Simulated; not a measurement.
## SrCu2As2: relaxation of cell and atoms with revPBE+D4

Crystal: SrCu2As2.

```
Sr As Cu
1.0
    -2.09277    2.09277    5.41093
     2.09277   -2.09277    5.41093
     2.09277    2.09277   -5.41093
Sr As Cu
1 2 2
Cartesian
  0.0000 0.0000 0.0000
  0.0000 0.0000 4.0070
  0.0000 0.0000 6.8149
  0.0000 2.0928 2.7055
  2.0928 0.0000 2.7055
```

The cell is a database's computed one.

```json
{
  "Program": "unnamed code",
  "Task": "relaxation of cell and atoms",
  "Functional": "revPBE",
  "Dispersion": "D4",
  "Potentials or basis": "built-in PAW",
  "Cutoff": "420 eV (not typed: the program's choice for these potentials)",
  "k mesh": "9 × 9 × 9",
  "Occupations": "fermi-dirac, width 0.05 eV",
  "Spin": "no spin polarisation"
}
```

```
Relaxed volume                         : 18.52 Å³/atom
Relaxed cell                           : a = 6.154 Å, b = 6.154 Å, c = 6.154 Å, α = 140.74°, β = 140.74°, γ = 56.72°
Space group after relaxing (to 0.05 Å) : I4/mmm (No. 139)
Energy gained by relaxing              : 3.8 meV/atom
Ionic steps                            : 6
Pressure after relaxing                : 0.0 GPa
Band gap on the k mesh                 : none (metal or under the smearing width)
```

The path:
```csv
step,energy change (eV),largest force (eV/Å),volume (Å³)
1,0.0000,0.2171,94.79
2,-0.0191,0.0485,92.10
3,-0.0198,0.0002,92.57
4,-0.0199,0.0004,92.58
5,-0.0199,0.0003,92.58
6,-0.0192,0.0002,92.58
```

Final structure:
```
CELL_PARAMETERS angstrom
-2.06728 2.06728 5.41554
2.06728 -2.06728 5.41554
2.06728 2.06728 -5.41554
ATOMIC_POSITIONS crystal
Sr 0.00000 0.00000 0.00000
As 0.37334 0.37334 0.00000
As 0.62666 0.62666 0.00000
Cu 0.75000 0.25000 0.50000
Cu 0.25000 0.75000 0.50000
```

Levels at points of the mesh, in eV from the Fermi level:
```
           k point  band 36  band 37  band 38  band 39  band 40  band 41  band 42  band 43
(0.00, 0.00, 0.00)    -2.14    -2.14    -0.06    -0.06     0.48     2.16     2.18     2.41
```

Run time: 39 s on 2 threads of Intel(R) Xeon(R) Platinum 8488C (Sapphire Rapids), with other jobs on the host, peak memory 0.69 GiB.

Caveat: the plane-wave basis is chosen anew once the cell has moved, so the energies of steps on either side of that aren't comparable; pairwise dispersion overbinds metals, which lowers pressure and volume; the PAW data sets come from PBE, with cores solved anew for the run's functional, which leaves a small shift of forces and pressure.
